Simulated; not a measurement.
A run on AlCu that went wrong

Intended: AlCu, PBE, plane waves and PAW. The input:

```yaml
crystal:
  lattice:
    - [11.4000973703, -3.8786644166, 0.0]
    - [11.4000973703, 3.8786644166, 0.0]
    - [-7.4842709394, 0.0, 10.7072626881]
  atoms:
    - { symbol: Al, position: [0.5, 0.5, 0.5] }
    - { symbol: Al, position: [0.155, 0.155, 0.853] }
    - { symbol: Al, position: [0.845, 0.845, 0.147] }
    - { symbol: Al, position: [0.382, 0.382, 0.777] }
    - { symbol: Al, position: [0.618, 0.618, 0.223] }
    - { symbol: Cu, position: [0.0, 0.0, 0.0] }
    - { symbol: Cu, position: [0.256, 0.256, 0.272] }
    - { symbol: Cu, position: [0.744, 0.744, 0.728] }
    - { symbol: Cu, position: [0.109, 0.109, 0.446] }
    - { symbol: Cu, position: [0.891, 0.891, 0.554] }
basis:
  ecutwfc: 420
kpoints:
  mp_grid: { grid: [4, 4, 4] }
hamiltonian:
  xc: pbe
scf:
  occupations: { method: gaussian, width: 0.1 }
  max_iter: 67
output:
  forces: true
  stress: true
  eigenvalues: true
```

Command:

```bash
dft run input.yaml --threads 2 --pin off --max-ram 5120MiB --backend cpu --events-out ev --progress --plain --runs-dir out
```

From the log (HF is the Harris–Foulkes energy, dr2 the density residual in eV):

```text
Pseudopotential: Al, paw, valence charge 3, recommended cutoff 420 eV (normal)
Pseudopotential: Cu, paw, valence charge 19, recommended cutoff 420 eV (normal)
Crystal: 10 atoms, lattice volume = 946.889 Å³
Basis set: ecut = 420 eV, 18503 PW (Γ), exchange–correlation on 162×162×180 points (8 copies of the dense FFT grid, shifted against one another)
Bands: 66, of which v1, the nominal top of the filled ones, is band 55 counted from 1 (54 counted from 0)
Symmetry: 4 space group operations
Space group: C2/m (ITA 12), of the structure as read, at distance tolerance 9.8e-5 Å
k-points: 24 of 64
Initial density: superposition of atomic densities, corrected by the library's trained network
SCF iter   1: HF=-35785.705303 eV  Δρ=8.38e-3  dr2=4.64e0
SCF iter   2: HF=-35785.002067 eV  Δρ=9.14e-3  dr2=1.15e0
SCF iter   3: HF=-35784.915969 eV  Δρ=1.02e-2  dr2=6.70e-1
automatic band count: iteration 3 solves 65 bands in place of 66: the levels show a gap, and the empty bands left out lie too high to hold charge; the band table lists the bands solved (type scf.n_extra_bands for more)
SCF iter   4: HF=-35784.808343 eV  Δρ=3.09e-3  dr2=1.24e-1
automatic band count: iteration 4 solves 66 bands in place of 65: the levels no longer show a gap clear of their residuals, so the SCF keeps every band
   ...
SCF iter  13: HF=-35784.804800 eV  Δρ=1.20e-5  dr2=1.15e-6
SCF iter  14: HF=-35784.804800 eV  Δρ=4.54e-6  dr2=1.69e-7
SCF iter  15: F=-35784.804800 eV  HF=-35784.804800 eV  Δρ=1.92e-6  dr2=3.09e-8
SCF 1 converged in 15 iterations: F = -35784.804800 eV  dr2 = 3.09e-8
SCF converged after 15 iterations
Free energy (F): -35784.804800 eV
E sigma→0 (E₀):  -35784.793838 eV
Entropy (-TS):   -0.021925 eV (-2.192 meV/atom)
Fermi energy:    -1.241305 eV
--- Forces (eV/Å), atoms counted from 1 ---
  atom   1  Al    -0.00000000     0.00000000     0.00000000
  atom   2  Al    -0.05348665     0.00000000    -0.04772688
  atom   3  Al     0.05348665    -0.00000000     0.04772688
  atom   4  Al    -0.01950682     0.00000000    -0.04141542
  atom   5  Al     0.01950682    -0.00000000     0.04141542
  atom   6  Cu     0.00000000     0.00000000    -0.00000000
  atom   7  Cu     0.18795062     0.00000000    -0.20904061
  atom   8  Cu    -0.18795062    -0.00000000     0.20904061
  atom   9  Cu    -0.16199308     0.00000000    -0.00927561
  atom  10  Cu     0.16199308    -0.00000000     0.00927561
--- Stress (GPa, compression-positive) ---
       -1.471117       0.000000      -0.035856
        0.000000      -1.786740       0.000000
       -0.035856       0.000000      -1.472503
  P = ⅓ Tr σ = -1.5768 GPa (-15.768 kbar)
```

Problem. Which fault does the input hold?
A. A relaxation cut at too few steps
B. A smearing that washes the moments out
C. Lattice vectors in bohr read as angstrom
D. One k-point for a metal
E. Starting moments without spin polarisation

Solution. C. Every length is 1.89 times too long, so the atoms are nearly free. The cure is the vectors in angstrom.

Fix (which also takes the mesh and iteration limit of the reference run):

```diff
 crystal:
   lattice:
-    - [11.4000973703, -3.8786644166, 0.0]
-    - [11.4000973703, 3.8786644166, 0.0]
-    - [-7.4842709394, 0.0, 10.7072626881]
+    - [6.0326693261, -2.0525, 0.0]
+    - [6.0326693261, 2.0525, 0.0]
+    - [-3.9605040429, 0.0, 5.6660371475]
 kpoints:
-  mp_grid: { grid: [4, 4, 4] }
+  mp_grid: { grid: [10, 10, 10] }
 scf:
-  max_iter: 67
```

With the mended input the run converges and gives a pressure of 0.67 GPa, a largest force of 0.591 eV/Å, no gap. The faulty run's energy lay 3.07 eV per atom higher.

The mended run took 44 s on 2 threads of Intel(R) Xeon(R) 6975P-C (Granite Rapids), on a shared host, peak memory 1.7 GiB.